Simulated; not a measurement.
BiTeBr:

```
Bi Te Br
1.0
     4.30963    0.00000    0.00000
    -2.15481    3.73224    0.00000
     0.00000    0.00000    6.80777
Bi Te Br
1 1 1
Cartesian
  0.0000 0.0000 0.0419
  0.0000 2.4882 1.7764
  2.1548 1.2441 4.9896
```

The cell is a database's computed one.

Base run:

| Item | Value |
| --- | --- |
| Program | unnamed code |
| Functional | r2SCAN |
| Potentials or basis | built-in PAW |
| Cutoff | 500 eV |
| Density cutoff | 2000 eV |
| k mesh | 12 × 12 × 4 |
| Occupations | fixed |
| Spin | no spin polarisation |

Its results: band gap on the k mesh 1.55 eV, indirect (least direct gap 1.57 eV); pressure 0.1 GPa; largest force 0.041 eV/Å.

Task: After a change of settings the same cell gave: band gap on the k mesh 1.18 eV, indirect (least direct gap 1.22 eV); pressure -1.1 GPa; largest force 0.116 eV/Å. Which change was it?
A. functional from r2SCAN to PBEsol; cutoff from 500 eV to 420 eV; density cutoff from 2000 eV to 1680 eV; level from r2scan to pbesol
B. functional from r2SCAN to LDA; cutoff from 500 eV to 420 eV; density cutoff from 2000 eV to 1680 eV; level from r2scan to lda
C. k mesh from 12 × 12 × 4 to 7 × 7 × 4; occupations from fixed to fermi-dirac, width 0.05 eV; potential files from those of the base run to others of the same set

Result: A.

Caveats: spin-orbit coupling is left out, which as a rule narrows the gap of such compounds by several tenths of an eV; the PAW data sets come from PBE, with cores solved anew for the run's functional, which leaves a small shift of forces and pressure; this functional lacks dispersion, which binds the layers, so the pressure and a relaxed spacing across them are unreliable (some runs).

Not every run made on this cell is shown here.

Wall times with 3 atoms in the input: LDA band structure, 6.2 s; PBEsol band structure, 6.9 s; r2SCAN band structure (2 runs), 14 to 46 s each. They ran on 2 threads of AMD EPYC 7R13 (Zen 3) or Arm Neoverse V1. Launch command of the longest: `dft run input.yaml --threads 2 --pin off --max-ram 5632MiB --backend cpu --events-out ev --progress --plain --runs-dir out`. This isn't a like-for-like benchmark. The hosts were shared, so the times are rough. The program was a development build.
